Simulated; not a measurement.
**ZrS (Fm-3m), symmetry broken, then relaxed**

Method: DFT r2SCAN, scalar-relativistic, plane waves, PAW. Settings: plane waves to 500 eV, k-mesh 10×10×8 (Γ-centred), Gaussian smearing 0.15 eV. No spin polarisation. Energies are free energies at this smearing, counted from the undisturbed cell; pressure is positive in compression.

Zero of the scan (relaxed at this level; it needn't be the usual structure):

```
Zr S
1.0
     0.00000   -2.61246   -2.61246
     0.00000    2.61246   -2.61246
     5.22493    0.00000    0.00000
Zr S
2 2
Direct
  0.50000 0.50000 0.50000
  0.00000 0.00000 0.00000
  0.50000 0.50000 0.00000
  0.00000 0.00000 0.50000
```

The atoms are displaced (Å, in the unstrained cell):

| atom | ux | uy | uz |
| --- | --- | --- | --- |
| Zr1 | -0.028 | -0.092 | 0.028 |
| Zr2 | -0.028 | -0.092 | 0.028 |
| S3 | 0.028 | 0.092 | -0.028 |
| S4 | 0.028 | 0.092 | -0.028 |

The atoms are then relaxed in that fixed cell.

Problem. Does the relaxation return to the undisturbed structure?

Solution. Yes (up to a choice of domain or origin): same space group and volume, and an energy 0.0 meV/atom from it. The disturbance itself cost 55.5 meV/atom. The final space group reads Fm-3m (tolerance 0.05 Å) and the volume changes by 0.00 %.

Final structure:

```
Zr S
1.0
     0.00000   -2.61246   -2.61246
     0.00000    2.61246   -2.61246
     5.22493    0.00000    0.00000
Zr S
2 2
Direct
  0.50016 0.49998 0.49997
  0.00016 0.99998 0.99997
  0.49984 0.50002 0.00003
  0.99984 0.00002 0.50003
```

The relaxation, step by step (energy from the first step):

| step | ΔE (meV/atom) | largest force component (eV/Å) | pressure (GPa) |
| --- | --- | --- | --- |
| 1 | 0.0 | 1.150 | n/a |
| 2 | -47.9 | 0.381 | n/a |
| 3 | -55.5 | 0.005 | n/a |
| 4 | -55.5 | 0.005 | n/a |

Cost: 3 runs of about 5.5 core-minutes in all, on Intel Xeon 6975P-C (Granite Rapids) (shared hosts).